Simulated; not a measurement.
# Cu: relaxing cell and atoms and elastic constants, part 1 of 2

The task, for Cu: 2 runs in a chain (relaxing cell and atoms and elastic constants).

Program: an electronic-structure code. Level of theory: DFT r2SCAN, scalar-relativistic, plane waves, PAW. These are calculated values, not measurements.

**Measured values to compare with.**

“Multiple origins of extra electron diffractions in fcc metals”, 2023, arxiv:2311.10326 quotes, for a bulk crystal of Cu at 300 K: lattice constant a 3.615 Å.

The results are compared with them further down.

## 1. The starting structure

Symmetry: Fm-3m, No. 225, cubic system. Conventional cell: a = 3.610 Å, b = 3.610 Å, c = 3.610 Å, α = 90.00°, β = 90.00°, γ = 90.00°. Around Cu (site symmetry m-3m) lie 12 Cu at 2.55 Å.

As a file:

```
Cu
1.0
     0.00000    1.80500    1.80500
     1.80500    0.00000    1.80500
     1.80500    1.80500    0.00000
Cu
1
Direct
  0.00000 0.00000 0.00000
```

## 2. Relaxing cell and atoms: Cu, no spin

input.yaml reads:

```yaml
crystal:
  lattice:
    - [0.0, 1.805, 1.805]
    - [1.805, 0.0, 1.805]
    - [1.805, 1.805, 0.0]
  atoms:
    - { symbol: Cu, position: [0.0, 0.0, 0.0] }
scf:
  occupations: { method: gaussian, width: 0.1 }
output:
  forces: true
  stress: true
  eigenvalues: true
  write_density: true
  write_potential: true
  elf: true
  volumetric_format: npy
kpoints:
  mp_grid: { grid: [38, 38, 38] }
hamiltonian:
  xc: r2scan
  pseudopotentials: { kind: paw, paw: { folder: soft_1 } }
relax:
  f_tol: 0.003
  max_steps: 60
  cell: { stress_tol: 0.02 }
```

The run is started by

```console
$ dft run input.yaml --threads 8 --pin off --max-ram 16384MiB --backend cpu --events-out ev --progress --plain --runs-dir out
```

The log of the run:

```text
Warning: RAYON_NUM_THREADS=8 ignored (pool sized by the plan → 8); use --threads N
Engine: dft, x86_64-unknown-linux-gnu
Pseudopotentials: kind: paw
Pseudopotential: Cu, paw, valence charge 19, recommended cutoff 500 eV (meta_gga), <dir>
Functional definition: r2SCAN
  parameter k0 = 0.174
  parameter k1 = 0.065
  parameter a1 = 4.9479
  exchange = r2scan_x(k0 = k0, k1 = k1, a1 = a1)
  correlation = r2scan_c
Crystal: 1 atoms, lattice volume = 11.761 Å³
Basis set: ecut = 500 eV, 307 PW (Γ), exchange–correlation on 80×80×80 points (64 copies of the dense FFT grid, shifted against one another)
Bands: 14, of which v1, the nominal top of the filled ones, is band 10 counted from 1 (9 counted from 0)
Symmetry: 48 space group operations
Space group: Fm-3m (ITA 225), of the structure as read, at distance tolerance 2.3e-5 Å
k-points: 1440 of 54872
Non-local potential: Cu, projectors of the file, l = 0: 3, l = 1: 2, l = 2: 3, l = 3: 1
PAW form: soft (Blöchl's): semilocal exchange-correlation on the pseudo side does not see the compensation charge
PAW frozen core: Cu, regenerated for the run's functional (the file was generated under x = pbe(κ = 0.804, μ = 0.2195149727645171), c = pbe(β = 0.06672455060314922))
PAW one-centre angular grid: Cu, 590 points (default); XC on 160 Gauss nodes
Initial density: superposition of atomic densities (chi_scale 0.1, normalization cell)
Initial wavefunctions: pseudopotential atomic-orbital guess
Functional: x = r2scan, c = r2scan; τ floored in thin density (d = 2e-4 eV/Å³)
SCF iter   1: F=—  HF=-6631.737146 eV  |F-HF|=—  |Δ(HF+E_count)|=         —  Δρ=2.04e-1  dr2=2.98e0  dr2_τ=2.97e-3  ethr=3.10e-3  ⟨swp⟩=5.2  Hψ=100316  notcnv=0
preconditioner: auto → none  [metal: Δε(μ)=0.008 eV  Ē_g=16.784 eV  σ=0.100 eV  W_gap=0.04  n_scr=0 (ndim 8)  ℏωp=35.9 eV  f_vac=0.000  D(μ)=0.38/eV (n_scr^D=0)]
SCF iter   2: F=—  HF=-6632.040298 eV  |F-HF|=—  |Δ(HF+E_count)|=   3.03e-1  Δρ=2.02e-1  dr2=2.35e0  dr2_τ=3.79e-2  ethr=3.10e-3  ⟨swp⟩=2.7  Hψ=52963  notcnv=0  defer=560
SCF iter   3: F=—  HF=-6631.251032 eV  |F-HF|=—  |Δ(HF+E_count)|=   7.89e-1  Δρ=2.16e-2  dr2=4.56e-2  dr2_τ=1.07e-3  ethr=3.10e-3  ⟨swp⟩=2.8  Hψ=50014  notcnv=0  defer=602
SCF iter   4: F=—  HF=-6631.249144 eV  |F-HF|=—  |Δ(HF+E_count)|=   1.89e-3  Δρ=4.37e-3  dr2=1.92e-3  dr2_τ=2.37e-5  ethr=2.40e-4  ⟨swp⟩=2.7  Hψ=36472  notcnv=0  defer=599
SCF iter   5: F=—  HF=-6631.250279 eV  |F-HF|=—  |Δ(HF+E_count)|=   1.13e-3  Δρ=4.69e-3  dr2=1.46e-3  dr2_τ=4.33e-6  ethr=1.01e-5  ⟨swp⟩=2.0  Hψ=28306  notcnv=0  defer=599
SCF iter   6: F=—  HF=-6631.250055 eV  |F-HF|=—  |Δ(HF+E_count)|=   2.24e-4  Δρ=1.68e-3  dr2=1.83e-4  dr2_τ=1.08e-6  ethr=7.67e-6  ⟨swp⟩=1.0  Hψ=19561  notcnv=0  defer=599
SCF iter   7: F=—  HF=-6631.250032 eV  |F-HF|=—  |Δ(HF+E_count)|=   2.33e-5  Δρ=4.01e-4  dr2=1.06e-5  dr2_τ=6.72e-8  ethr=9.62e-7  ⟨swp⟩=1.1  Hψ=20003  notcnv=0  defer=599
SCF iter   8: F=—  HF=-6631.250033 eV  |F-HF|=—  |Δ(HF+E_count)|=   1.02e-6  Δρ=5.10e-5  dr2=1.76e-7  dr2_τ=1.09e-9  ethr=5.57e-8  ⟨swp⟩=1.9  Hψ=25193  notcnv=0  defer=599
SCF iter   9: F=-6631.250033 eV  HF=-6631.250033 eV  |F-HF|=9.03e-10  |Δ(HF+E_count)|=   2.07e-8  Δρ=4.52e-6  dr2=1.47e-9  dr2_τ=2.82e-11  ethr=5.26e-10  ⟨swp⟩=8.6  Hψ=104442  notcnv=0
SCF 1 converged in 9 iterations: F = -6631.250033 eV  dr2 = 1.47e-9
  Residual-converged pass: ⟨swp⟩=1.5  Hψ=27223  notcnv=0  max |occ|·‖R‖ = 7.1e-9 eV (tolerance 1.0e-8 eV)  dr2=1.47e-9  dr2_τ=2.82e-11  dr2_onsite=3.29e-10  max |Δocc| = 6.6e-11
relax step   1: F+E_penalty+E_count = -6631.25003266 eV  Δ(F+E_penalty+E_count) = +0.000e0 eV  max|allowed force component| = 0.000e0 eV/Å  Δτ_max = 0.0000 Å  P = -4.005 GPa  Ω = 11.761 Å³  (9 SCF iters, dr2 threshold 1.00e-7 eV, accepted)
Crystal: 1 atoms, lattice volume = 11.603 Å³
Basis set: ecut = 500 eV, 283 PW (Γ), exchange–correlation on 80×80×80 points (64 copies of the dense FFT grid, shifted against one another)
Initial density: handed on by an earlier stage of this run
Initial wavefunctions: those handed on with the density
iter 1 solved again at ethr=1.52e-5 eV; its pass at ethr=3.10e-3 eV (dr2=2.88e-3 eV) is discarded
SCF iter   1: F=—  HF=-6631.250670 eV  |F-HF|=—  |Δ(HF+E_count)|=         —  Δρ=6.34e-3  dr2=2.80e-3  dr2_τ=1.63e-3  ethr=1.52e-5  ⟨swp⟩=1.0  Hψ=114051  notcnv=0
preconditioner: auto → none  [metal: Δε(μ)=0.010 eV  Ē_g=17.974 eV  σ=0.100 eV  W_gap=0.06  n_scr=0 (ndim 8)  ℏωp=36.2 eV  f_vac=0.000  D(μ)=0.28/eV (n_scr^D=0)]
SCF iter   2: F=—  HF=-6631.254295 eV  |F-HF|=—  |Δ(HF+E_count)|=   3.62e-3  Δρ=8.89e-3  dr2=4.68e-3  dr2_τ=3.79e-5  ethr=1.48e-5  ⟨swp⟩=2.7  Hψ=32814  notcnv=0
SCF iter   3: F=—  HF=-6631.253179 eV  |F-HF|=—  |Δ(HF+E_count)|=   1.12e-3  Δρ=2.84e-3  dr2=4.29e-4  dr2_τ=1.38e-6  ethr=1.48e-5  ⟨swp⟩=2.3  Hψ=29000  notcnv=0
SCF iter   4: F=—  HF=-6631.253083 eV  |F-HF|=—  |Δ(HF+E_count)|=   9.63e-5  Δρ=3.68e-4  dr2=4.21e-6  dr2_τ=9.36e-8  ethr=2.26e-6  ⟨swp⟩=2.1  Hψ=27828  notcnv=0
SCF iter   5: F=—  HF=-6631.253089 eV  |F-HF|=—  |Δ(HF+E_count)|=   5.74e-6  Δρ=4.21e-4  dr2=9.67e-6  dr2_τ=1.69e-8  ethr=2.22e-8  ⟨swp⟩=2.0  Hψ=28322  notcnv=0
SCF iter   6: F=—  HF=-6631.253088 eV  |F-HF|=—  |Δ(HF+E_count)|=   4.84e-7  Δρ=1.64e-4  dr2=1.67e-6  dr2_τ=2.76e-9  ethr=2.22e-8  ⟨swp⟩=2.0  Hψ=28128  notcnv=0
SCF iter   7: F=-6631.253088 eV  HF=-6631.253088 eV  |F-HF|=1.53e-8  |Δ(HF+E_count)|=   3.01e-7  Δρ=1.81e-5  dr2=2.13e-8  dr2_τ=4.29e-11  ethr=5.26e-10  ⟨swp⟩=5.0  Hψ=109465  notcnv=0
SCF 2 converged in 7 iterations: F = -6631.253088 eV  dr2 = 2.13e-8
relax step   2: F+E_penalty+E_count = -6631.25308776 eV  Δ(F+E_penalty+E_count) = -3.055e-3 eV  max|allowed force component| = 0.000e0 eV/Å  Δτ_max = 0.0000 Å  P = -1.992 GPa  Ω = 11.603 Å³  energy of the carried Pulay correction = +7.889e-5 eV  (7 SCF iters, dr2 threshold 1.00e-7 eV, accepted)
Crystal: 1 atoms, lattice volume = 11.451 Å³
iter 1 solved again at ethr=1.40e-5 eV; its pass at ethr=3.10e-3 eV (dr2=2.67e-3 eV) is discarded
SCF iter   1: F=—  HF=-6631.251758 eV  |F-HF|=—  |Δ(HF+E_count)|=         —  Δρ=6.16e-3  dr2=2.61e-3  dr2_τ=1.57e-3  ethr=1.40e-5  ⟨swp⟩=1.0  Hψ=114200  notcnv=0
preconditioner: auto → none  [metal: Δε(μ)=0.010 eV  Ē_g=18.140 eV  σ=0.100 eV  W_gap=0.06  n_scr=0 (ndim 8)  ℏωp=36.4 eV  f_vac=0.000  D(μ)=0.27/eV (n_scr^D=0)]
SCF iter   2: F=—  HF=-6631.255179 eV  |F-HF|=—  |Δ(HF+E_count)|=   3.42e-3  Δρ=8.55e-3  dr2=4.25e-3  dr2_τ=3.51e-5  ethr=1.37e-5  ⟨swp⟩=2.7  Hψ=32572  notcnv=0
SCF iter   3: F=—  HF=-6631.254154 eV  |F-HF|=—  |Δ(HF+E_count)|=   1.03e-3  Δρ=2.69e-3  dr2=3.75e-4  dr2_τ=1.14e-6  ethr=1.37e-5  ⟨swp⟩=2.4  Hψ=28849  notcnv=0
SCF iter   4: F=—  HF=-6631.254070 eV  |F-HF|=—  |Δ(HF+E_count)|=   8.36e-5  Δρ=3.56e-4  dr2=3.79e-6  dr2_τ=9.73e-8  ethr=1.97e-6  ⟨swp⟩=2.1  Hψ=27987  notcnv=0
SCF iter   5: F=—  HF=-6631.254075 eV  |F-HF|=—  |Δ(HF+E_count)|=   4.50e-6  Δρ=4.42e-4  dr2=1.06e-5  dr2_τ=1.51e-8  ethr=2.00e-8  ⟨swp⟩=2.0  Hψ=28301  notcnv=0
SCF iter   6: F=—  HF=-6631.254074 eV  |F-HF|=—  |Δ(HF+E_count)|=   8.11e-7  Δρ=1.56e-4  dr2=1.49e-6  dr2_τ=2.66e-9  ethr=2.00e-8  ⟨swp⟩=2.4  Hψ=28631  notcnv=0
SCF iter   7: F=-6631.254074 eV  HF=-6631.254074 eV  |F-HF|=9.66e-9  |Δ(HF+E_count)|=   2.72e-7  Δρ=1.48e-5  dr2=1.41e-8  dr2_τ=3.99e-11  ethr=5.26e-10  ⟨swp⟩=5.0  Hψ=109519  notcnv=0
SCF 3 converged in 7 iterations: F = -6631.254074 eV  dr2 = 1.41e-8
relax step   3: F+E_penalty+E_count = -6631.25407390 eV  Δ(F+E_penalty+E_count) = -9.861e-4 eV  max|allowed force component| = 0.000e0 eV/Å  Δτ_max = 0.0000 Å  P = +0.111 GPa  Ω = 11.451 Å³  energy of the carried Pulay correction = +1.559e-4 eV  (7 SCF iters, dr2 threshold 1.00e-7 eV, accepted)
Crystal: 1 atoms, lattice volume = 11.459 Å³
iter 1 solved again at ethr=4.34e-8 eV; its pass at ethr=3.10e-3 eV (dr2=8.25e-6 eV) is discarded
SCF iter   1: F=—  HF=-6631.254066 eV  |F-HF|=—  |Δ(HF+E_count)|=         —  Δρ=3.42e-4  dr2=8.01e-6  dr2_τ=4.32e-6  ethr=4.34e-8  ⟨swp⟩=1.0  Hψ=113842  notcnv=0
preconditioner: auto → none  [metal: Δε(μ)=0.015 eV  Ē_g=18.150 eV  σ=0.100 eV  W_gap=0.08  n_scr=0 (ndim 8)  ℏωp=36.4 eV  f_vac=0.000  D(μ)=0.27/eV (n_scr^D=0)]
SCF iter   2: F=—  HF=-6631.254076 eV  |F-HF|=—  |Δ(HF+E_count)|=   9.45e-6  Δρ=4.71e-4  dr2=1.30e-5  dr2_τ=1.10e-7  ethr=4.21e-8  ⟨swp⟩=2.7  Hψ=32561  notcnv=0
SCF iter   3: F=—  HF=-6631.254072 eV  |F-HF|=—  |Δ(HF+E_count)|=   3.40e-6  Δρ=4.74e-5  dr2=8.06e-8  dr2_τ=1.21e-9  ethr=4.21e-8  ⟨swp⟩=2.0  Hψ=27036  notcnv=0
SCF iter   4: F=-6631.254073 eV  HF=-6631.254072 eV  |F-HF|=1.72e-8  |Δ(HF+E_count)|=   2.65e-9  Δρ=1.32e-5  dr2=4.68e-9  dr2_τ=3.25e-10  ethr=1.61e-10  ⟨swp⟩=7.4  Hψ=101936  notcnv=0
SCF 4 converged in 4 iterations: F = -6631.254073 eV  dr2 = 4.68e-9
relax step   4: F+E_penalty+E_count = -6631.25407251 eV  Δ(F+E_penalty+E_count) = +1.386e-6 eV  max|allowed force component| = 0.000e0 eV/Å  Δτ_max = 0.0000 Å  P = -0.004 GPa  Ω = 11.459 Å³  energy of the carried Pulay correction = +1.519e-4 eV  (4 SCF iters, dr2 threshold 3.06e-8 eV, accepted)
Initial wavefunctions: pseudopotential atomic-orbital guess (no wavefunctions were taken with the density)
iter 1 solved again at ethr=9.54e-10 eV; its pass at ethr=3.10e-3 eV (dr2=1.81e-7 eV) is discarded
SCF iter   1: F=—  HF=-6631.253935 eV  |F-HF|=—  |Δ(HF+E_count)|=         —  Δρ=8.30e-5  dr2=2.28e-7  dr2_τ=3.48e-7  ethr=9.54e-10  ⟨swp⟩=3.4  Hψ=166069  notcnv=0
preconditioner: auto → none  [metal: Δε(μ)=0.014 eV  Ē_g=18.149 eV  σ=0.100 eV  W_gap=0.08  n_scr=0 (ndim 8)  ℏωp=36.4 eV  f_vac=0.000  D(μ)=0.27/eV (n_scr^D=0)]
SCF iter   2: F=—  HF=-6631.253935 eV  |F-HF|=—  |Δ(HF+E_count)|=   2.29e-7  Δρ=1.13e-4  dr2=6.46e-7  dr2_τ=1.01e-8  ethr=9.54e-10  ⟨swp⟩=2.0  Hψ=32464  notcnv=0
SCF iter   3: F=—  HF=-6631.253936 eV  |F-HF|=—  |Δ(HF+E_count)|=   8.08e-7  Δρ=2.12e-4  dr2=2.78e-6  dr2_τ=3.08e-8  ethr=9.54e-10  ⟨swp⟩=2.0  Hψ=33939  notcnv=0  recentre
SCF iter   4: F=—  HF=-6631.253935 eV  |F-HF|=—  |Δ(HF+E_count)|=   7.99e-7  Δρ=3.15e-6  dr2=4.22e-10  dr2_τ=3.21e-11  ethr=9.54e-10  ⟨swp⟩=2.0  Hψ=33935  notcnv=0
SCF iter   5: F=—  HF=-6631.253935 eV  |F-HF|=—  |Δ(HF+E_count)|=  2.25e-10  Δρ=4.64e-7  dr2=6.57e-12  dr2_τ=2.11e-12  ethr=2.22e-12  ⟨swp⟩=2.0  Hψ=31673  notcnv=0
SCF iter   6: F=-6631.253935 eV  HF=-6631.253935 eV  |F-HF|=9.09e-13  |Δ(HF+E_count)|=  2.36e-11  Δρ=7.78e-8  dr2=3.00e-13  dr2_τ=1.45e-14  ethr=1.00e-12  ⟨swp⟩=4.7  Hψ=70929  notcnv=0
SCF 5 converged in 6 iterations: F = -6631.253935 eV  dr2 = 3.00e-13
relax step   5: F+E_penalty+E_count = -6631.25393539 eV  Δ(F+E_penalty+E_count) = +1.371e-4 eV  max|allowed force component| = 0.000e0 eV/Å  Δτ_max = 0.0000 Å  P = -0.020 GPa  Ω = 11.459 Å³  stress off target by 1.99e-2 GPa  SCF on the basis re-selected at this cell (its energy is not comparable with the rows above)  (6 SCF iters)
basis re-selected at this cell: Δ(F+E_penalty+E_count) = +1.371e-4 eV, ΔP = -0.016 GPa vs the last step (what re-selecting the basis moved, of the pressure what is left beyond the Pulay correction that the steps carried, after the strain that the cell walked since its last selection, with what the two solves' SCF thresholds leave and, on support functions, any second-order correction that the steps lacked; it is no measure of the basis error at this ecutwfc). This SCF's stress stands 1.99e-2 GPa from its target on what of the cell is left free (relax.cell.stress_tol is 2.00e-2 GPa) and its largest allowed force component is 0.00e0 eV/Å (relax.f_tol is 3.00e-3 eV/Å): within both
SCF converged after 6 iterations
Free energy (F): -6631.253935 eV
Harris-Foulkes:  -6631.253935 eV  (|F-HF|=9.09e-13)
Internal energy: -6631.252566 eV  (E = F + TS)
E sigma→0 (E₀):  -6631.253251 eV
Entropy (-TS):   -0.001370 eV (-1.370 meV/atom)
Fermi energy:    16.820212 eV
--- Per-component energies (eV) ---
  E_band       = -383.577171
  E_kinetic    = 261.003733
  E_local      = -4460.540924  (includes V_loc(G=0)·N_el)
  E_nonlocal   = 898.026593
  E_hartree    = 1895.213551
  E_xc         = -62.727553
  E_vxc        = -91.480852  (∫ρ·V_xc dr)
  E_paw        = -1832.079703  (= ΣΔE_a)
  E_vpaw       = -786.895193  (= ΣTr[D̂ρ^β])
  E_aug_tail   = 0.000423  (compensation charges beyond the density's cutoff)
  E_vtau       = 5.881990  (kinetic-family band-sum trace: ∫τ·v_τ [+ j·A + Jᵃ·Aᵃ] dr)
  E_ewald      = -3329.847580
  E_core_change = -0.301107  (= ΣΔE_core)
  E_smearing   = -0.001370  (= −TS)
  E_closure    = 0.000000  (closes the sum)
  Σ components = -6631.253935   (vs F -6631.253935, Δ=0.00e0)
--- Forces (eV/Å), atoms counted from 1 ---
  atom   1  Cu    -0.00000000    -0.00000000     0.00000000
  max |Σ_I F_I| component: 3.29e-32 eV/Å
--- Stress (GPa, compression-positive) ---
       -0.019872       0.000000       0.000000
        0.000000      -0.019872       0.000000
        0.000000       0.000000      -0.019872
  P = ⅓ Tr σ = -0.0199 GPa (-0.199 kbar)
--- Band table (eV; the first three rows and the last of 1440) ---
  k-point 0: bands = ["-99.7272", "-55.4804", "-55.4804", "-55.4804", "6.8182", "13.5787", "13.5787", "13.5787", "14.4409", "14.4409", "40.4301", "43.5679", "43.5679", "43.5679"]
  k-point 1: bands = ["-99.7271", "-55.4813", "-55.4805", "-55.4805", "6.8451", "13.5726", "13.5840", "13.5840", "14.4387", "14.4387", "40.3228", "43.0028", "43.4617", "43.4617"]
  k-point 2: bands = ["-99.7267", "-55.4838", "-55.4809", "-55.4809", "6.9256", "13.5548", "13.5994", "13.5994", "14.4325", "14.4325", "39.8922", "42.1268", "43.1987", "43.1987"]
  k-point 1439: bands = ["-99.7032", "-55.5658", "-55.5600", "-55.5283", "12.3189", "12.9059", "13.1128", "14.4017", "15.2292", "22.9647", "23.7529", "25.4812", "26.4583", "45.7572"]
--- Relaxed structure (4 steps of the walk, 4 accepted, 1 SCFs on fresh bases) ---
  F+E_penalty+E_count = -6631.25393539 eV   max|allowed force component| = 0.000e0 eV/Å   (the final SCF, on the basis selected at the relaxed cell)
  cell:  # Å, volume = 11.4586 Å³
    - [-2.292917414803016e-34, 1.7893732108920426, 1.7893732108920426]
    - [1.7893732108920426, -6.249792259098496e-35, 1.7893732108920426]
    - [1.7893732108920426, 1.7893732108920426, -2.7905123398904757e-34]
  atoms:
    - { symbol: Cu, position: [0.0, 0.0, 0.0] }
```

It took 11 s on 8 threads of Intel Xeon 6975P-C (Granite Rapids), shared host; peak memory 0.74 GiB.

Step by step:

| step | E - E(step 1) (eV/cell) | largest force component (eV/Å) | pressure (GPa) | volume (Å³) |
| --- | --- | --- | --- | --- |
| 1 | 0.0000 | 0.0000 | -4.00 | 11.76 |
| 2 | -0.0031 | 0.0000 | -1.99 | 11.60 |
| 3 | -0.0040 | 0.0000 | 0.11 | 11.45 |
| 4 | -0.0040 | 0.0000 | 0.00 | 11.46 |
| 5 | -0.0039 | 0.0000 | -0.02 | 11.46 |

Step 1 is the start. Step 5 repeats the geometry before it on a plane-wave basis chosen anew for that cell, so its energy need not be comparable with the rows above.

Lengths and angles in the start's conventional setting:

|  | before | after | change |
| --- | --- | --- | --- |
| a (Å) | 3.610 | 3.579 | -0.9 % |
| b (Å) | 3.610 | 3.579 | -0.9 % |
| c (Å) | 3.610 | 3.579 | -0.9 % |
| volume (Å³/atom) | 11.76 | 11.46 | -2.6 % |
| shortest distance (Å) | 2.553 | 2.531 | -0.9 % |
| space group (0.01 Å) | Fm-3m | Fm-3m | same |

The run keeps the 48 symmetry operations of the start, so it could not have lowered the symmetry.

The maps below are laid out on this run's own conventional cell (a, b, c = 3.579, 3.579, 3.579 Å).

Density in a lattice plane of the grid's cell (edges 3.58 and 3.58 Å, at 0.000 of the third edge), which holds Cu.

Values in e/Å³, 12 rows by 12 columns:
```
34.03 15.84  2.35  0.52  0.23  0.18  0.17  0.18  0.23  0.52  2.33 15.96
 3.76  2.35  0.75  0.34  0.24  0.23  0.23  0.23  0.24  0.34  0.73  2.33
 0.68  0.52  0.34  0.29  0.34  0.52  0.68  0.52  0.34  0.29  0.34  0.52
 0.23  0.23  0.24  0.34  0.75  2.35  3.76  2.33  0.73  0.34  0.24  0.23
 0.17  0.18  0.23  0.52  2.35 15.84 34.03 15.96  2.33  0.52  0.23  0.18
 0.16  0.17  0.23  0.68  3.76 34.03 79.81 34.03  3.76  0.68  0.23  0.17
 0.17  0.18  0.23  0.52  2.33 15.96 34.03 15.84  2.35  0.52  0.23  0.18
 0.23  0.23  0.24  0.34  0.73  2.33  3.76  2.35  0.75  0.34  0.24  0.23
 0.68  0.52  0.34  0.29  0.34  0.52  0.68  0.52  0.34  0.29  0.34  0.52
 3.76  2.33  0.73  0.34  0.24  0.23  0.23  0.23  0.24  0.34  0.75  2.35
34.03 15.96  2.33  0.52  0.23  0.18  0.17  0.18  0.23  0.52  2.35 15.84
79.81 34.03  3.76  0.68  0.23  0.17  0.16  0.17  0.23  0.68  3.76 34.03
```
Columns run along the first of these edges and rows up along the second, over one cell in 12 and 12 even steps from the bottom left corner. Atoms in the plane (fractional): Cu at (0.00, 0.00), Cu at (0.50, 0.50).

ELF in the same plane.

Ten even steps from '0' (0.15) to '9' (0.88):
```
753000000111111100000035
321000000111111100000012
000000001100000110000000
000000000000000000000000
000000000000000000000000
000000000000000000000000
000110000000000000001100
111100000012321000000111
111100000035753000000111
111100000148984100000111
111100000035753000000111
111100000012321000000111
000110000000000000001100
000000000000000000000000
000000000000000000000000
000000000000000000000000
000000001100000110000000
321000000111111100000012
753000000111111100000035
984100000111111100000148
```
Columns run along the first of these edges and rows up along the second, over one cell in 24 and 20 even steps from the bottom left corner. Atoms in the plane (fractional): Cu at (0.00, 0.00), Cu at (0.50, 0.50).

Both are smooth fields of the valence electrons: close to the nuclei they are not physical.

## 3. Elastic constants: mesh 52×52×52

It takes the final geometry of step 2.

input.yaml reads:

```yaml
crystal:
  lattice:
    - [0.0, 1.7893732109, 1.7893732109]
    - [1.7893732109, 0.0, 1.7893732109]
    - [1.7893732109, 1.7893732109, 0.0]
  atoms:
    - { symbol: Cu, position: [0.0, 0.0, 0.0] }
scf:
  occupations: { method: gaussian, width: 0.1 }
output:
  eigenvalues: true
kpoints:
  mp_grid: { grid: [52, 52, 52] }
hamiltonian:
  xc: r2scan
  pseudopotentials: { kind: paw, paw: { folder: soft_1 } }
elastic:
  mode: relaxed_ion
  amplitude: 0.005
  stencil: two_point
```

The run is started by

```console
$ dft run input.yaml --threads 8 --pin off --max-ram 16384MiB --backend cpu --events-out ev --progress --plain --runs-dir out
```

The log of the run, cut to the lines that bear on the results:

```text
Warning: RAYON_NUM_THREADS=8 ignored (pool sized by the plan → 8); use --threads N
[...]
[... 3 set-up lines as earlier in the session ...]
[...]
Crystal: 1 atoms, lattice volume = 11.459 Å³
Basis set: ecut = 500 eV, 283 PW (Γ), exchange–correlation on 80×80×80 points (64 copies of the dense FFT grid, shifted against one another)
Bands: 14, of which v1, the nominal top of the filled ones, is band 10 counted from 1 (9 counted from 0)
[... 2 set-up lines as earlier in the session ...]
k-points: 3472 of 140608
[...]
SCF iter   1: F=—  HF=-6631.751934 eV  |F-HF|=—  |Δ(HF+E_count)|=         —  Δρ=2.08e-1  dr2=3.00e0  dr2_τ=3.44e-3  ethr=3.10e-3  ⟨swp⟩=5.2  Hψ=244716  notcnv=0
[...]
  moduli (Voigt/Reuss/Hill, GPa): K = 162.99/162.99/162.99   G = 63.67/46.83/55.25   E = 148.93   ν = 0.348
  mechanically stable: yes (min eigenvalue of sym C = 55.12 GPa)
  strain η (Voigt 11):  stress-route row diagonal C_11 = 199.73 GPa, energy-path curvature d²(F+E_count+ΔE)/dδ²/Ω₀ = 199.84 GPa
         δ    σ_11 (GPa)             F (eV)   n_scf  n_hpsi   n_pw
    -5.000e-3      -1.0195       -6631.2536736      11  2968697    303   relax 0 steps, max|allowed force component| 0.00e0 eV/Å
     5.000e-3       0.9778       -6631.2536829       9  2607905    305   relax 0 steps, max|allowed force component| 0.00e0 eV/Å
  strain η (Voigt 23):  stress-route row diagonal C_44 = 87.74 GPa, energy-path curvature d²(F+E_count+ΔE)/dδ²/Ω₀ = 87.71 GPa
         δ    σ_23 (GPa)             F (eV)   n_scf  n_hpsi   n_pw
    -5.000e-3      -0.4387       -6631.2537785       8  4905901    304   relax 0 steps, max|allowed force component| 0.00e0 eV/Å
     5.000e-3       0.4387       -6631.2537785       7  4623791    304   relax 0 steps, max|allowed force component| 0.00e0 eV/Å
```

Wall time 2.6 min (8 threads of Intel Xeon 6975P-C (Granite Rapids), shared host); peak memory 4.1 GiB.

What follows for a polycrystal (Hill averages; density 9.209 g/cm³):

| quantity | value |
| --- | --- |
| bulk modulus B | 163.0 GPa |
| shear modulus G | 55.3 GPa |
| B/G | 2.95 |
| universal anisotropy index | 1.80 |
| sound speeds v_l, v_t | 5069, 2449 m/s |
| Debye temperature Θ | 364 K |

Young's modulus by Cartesian direction:

```
direction  E (GPa)
(1, 0, 0)       78
(0, 1, 0)       78
(0, 0, 1)       78
(1, 1, 0)      153
(1, 0, 1)      153
(0, 1, 1)      153
(1, 1, 1)      223
```

(Continued in part 2 of 2.)
